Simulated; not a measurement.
Runs of the program on Hf. Symmetry: P6/mmm, No. 191, hexagonal system. The conventional cell has a = 4.962 Å, b = 4.962 Å, c = 3.086 Å, α = 90.00°, β = 90.00°, γ = 120.00°. Hf (site symmetry 6/mmm) is surrounded by 14 Hf at 3.09 to 3.25 Å. Hf (site symmetry -6m2) has 11 Hf at 2.87 to 3.25 Å as nearest neighbours. This isn't the form of Hf at room conditions, which is hcp.

| task | level | potentials or basis | spin | k mesh | cutoff (eV) | basis error allowed | mesh quality | pressure (GPa) | V0 of scaled cells (Å³/atom) | B0 (GPa) |
| --- | --- | --- | --- | --- | --- | --- | --- | --- | --- | --- |
| single point | PBEsol | all-electron LAPW, scalar-relativistic | off | 6 × 6 × 9 | 268 | 0.001 eV/atom | not flagged | -2.7 | - | - |
| band structure | PBEsol | all-electron LAPW, scalar-relativistic | off | 4 × 4 × 7 | 247 | 0.002 eV/atom | coarse | (b) | - | - |
| band structure | PBEsol | all-electron LAPW, non-relativistic | off | 6 × 6 × 9 | 242 | 0.002 eV/atom | not flagged | 2.0 | - | - |
| band structure | PBEsol | all-electron LAPW, scalar-relativistic | off | 6 × 6 × 9 | 247 | 0.002 eV/atom | not flagged | -2.7 | - | - |
| band structure | PBEsol | all-electron LAPW, relativistic spinors | SOC, no magnetisation | 4 × 4 × 7 | 248 | 0.002 eV/atom | coarse | -3.2 | - | - |
| band structure | LDA | all-electron LAPW, scalar-relativistic | off | 6 × 6 × 9 | 247 | 0.002 eV/atom | not flagged | -6.6 | - | - |
| equation of state | r2SCAN | all-electron LAPW, scalar-relativistic | off | 6 × 6 × 9 | - | 0.002 eV/atom | not flagged | - | (c) | 112 |
| band structure | r2SCAN | all-electron LAPW, scalar-relativistic | off | 6 × 6 × 9 | 247 | 0.002 eV/atom | not flagged | (a) | - | - |
| equation of state | PBEsol | all-electron LAPW, scalar-relativistic | off | 6 × 6 × 9 | - | 0.001 eV/atom | not flagged | - | 21.41 | 114 |
| band structure | PBEsol | all-electron LAPW, inner shells corrected to Dirac's equation | off | 6 × 6 × 9 | 247 | 0.002 eV/atom | not flagged | -2.6 | - | - |
| band structure | PBEsol | all-electron PAW datasets made for the crystal | off | 6 × 6 × 9 | 400 | - | not flagged | -2.7 | - | - |

Alike in all rows: cell as given; smearing fermi-dirac 0.05 eV.

Problem. Estimate the missing entries.

Solution. (a) 0.7; (b) -3.0; (c) 22.07.

Caveats: some runs use coarse meshes; the k mesh is thin for a metal, which can move the energy by tens of meV per atom (some runs); the cell was scaled at fixed shape and fractional positions, which overstates the stiffness of a crystal with free parameters, most of all of layers and chains (some runs); relativity is left out, which matters for the heavier elements (some runs).

Not every run made on this cell is shown here.

Wall times with 3 atoms in the input: PBEsol single point, 18 s; LDA band structure, 31 s; PBEsol band structure (5 runs), 19 to 38 s each; r2SCAN band structure, 36 s; PBEsol equation of state, 2 min; r2SCAN equation of state, 2.4 min; PBEsol band structure with spin-orbit coupling, 3 min. They ran on 2 threads of Arm Neoverse V2 or Intel Xeon Platinum 8488C (Sapphire Rapids). Launch command of the longest: `dft run input.yaml --threads 2 --pin off --max-ram 8192MiB --backend cpu --events-out ev --progress --plain --runs-dir out`. Each time covers all that its run computed. The hosts were shared with other jobs. The program was a development build.
